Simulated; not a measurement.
InSe as a host for Mg

Level of theory: DFT PBE+D3(BJ), scalar-relativistic, plane waves, PAW.

Cutoff 420 eV; k points 12×12×2 on the computed 8-atom cell (Γ-centred); Gaussian smearing, width 0.02 eV; no spin polarisation for the host; each changed cell takes a mesh and smearing chosen by its own gap and starts from the host's moments or customary ones, or runs without spin. Cells and atoms are relaxed to the nearest stationary point that keeps the symmetry of their start (forces under 0.02 to 0.04 eV/Å, stress under 0.1 to 0.2 GPa); energies are at zero smearing, without zero-point or thermal terms.

Relaxed host (gap on the mesh 0.36 eV):

```
In Se
1.0
     4.03305    0.00000    0.00000
    -2.01652    3.49272    0.00000
     0.00000    0.00000   16.76198
In Se
4 4
Direct
  0.33333 0.66667 0.16668
  0.66667 0.33333 0.66668
  0.33333 0.66667 0.33332
  0.66667 0.33333 0.83332
  0.33333 0.66667 0.59004
  0.66667 0.33333 0.09004
  0.33333 0.66667 0.90996
  0.66667 0.33333 0.40996
```

Cases: (1) 2 Mg in a 1×1×1 repeat of the cell, at (0.000 0.000 0.000), (0.000 0.000 0.500) in fractions of that repeat, 2.77 Å from the nearest atom of the relaxed host.

The table gives the energy per Mg taken from Mg metal (negative: uptake is favourable), the mean voltage, the swelling and the final surroundings.

```
case formula energy per Mg (eV) mean voltage (V)  ΔV (%) principal strains (%) nearest host atoms of the first Mg gap (eV)
   1  MgIn2Se2               -1.04              0.52   +20.8        +29.5 -3.4 -3.4                  6 (Se) from 2.72 Å      0.49
```

Each ion keeps what symmetry its start has, so a lower place off a symmetric site can be missed, above all for H.

Voltages count 2 electrons per Mg and hold for the ions inside the host, not for its break-up into other phases.

Relaxed structure of case 1:

```cif
data_structure
_symmetry_space_group_name_H-M 'P6_3/mmc'
_symmetry_Int_Tables_number 194
_cell_length_a 3.8959
_cell_length_b 3.8959
_cell_length_c 21.7039
_cell_angle_alpha 90.000
_cell_angle_beta 90.000
_cell_angle_gamma 120.000
_cell_volume 285.29
loop_
_atom_site_label
_atom_site_type_symbol
_atom_site_symmetry_multiplicity
_atom_site_Wyckoff_symbol
_atom_site_fract_x
_atom_site_fract_y
_atom_site_fract_z
_atom_site_occupancy
In1 In 4 f 0.33333 0.66667 0.15860 1
Se1 Se 4 f 0.33333 0.66667 0.57084 1
Mg1 Mg 2 a 0.00000 0.00000 0.00000 1
```

An atom lies near a switch of its D3 coefficient C6 between reference coordination numbers, so the dispersion energy changes steeply there and can make or shift the minimum. In MgIn2Se2 a bond of the host changes by more than 0.6 Å or the volume by a third: the framework has rearranged or swollen or shrunk strongly, and the figure may no longer describe a topotactic step.

Cost: 2 runs of about 6.2 core-minutes in all, on Arm Neoverse V1 (shared hosts).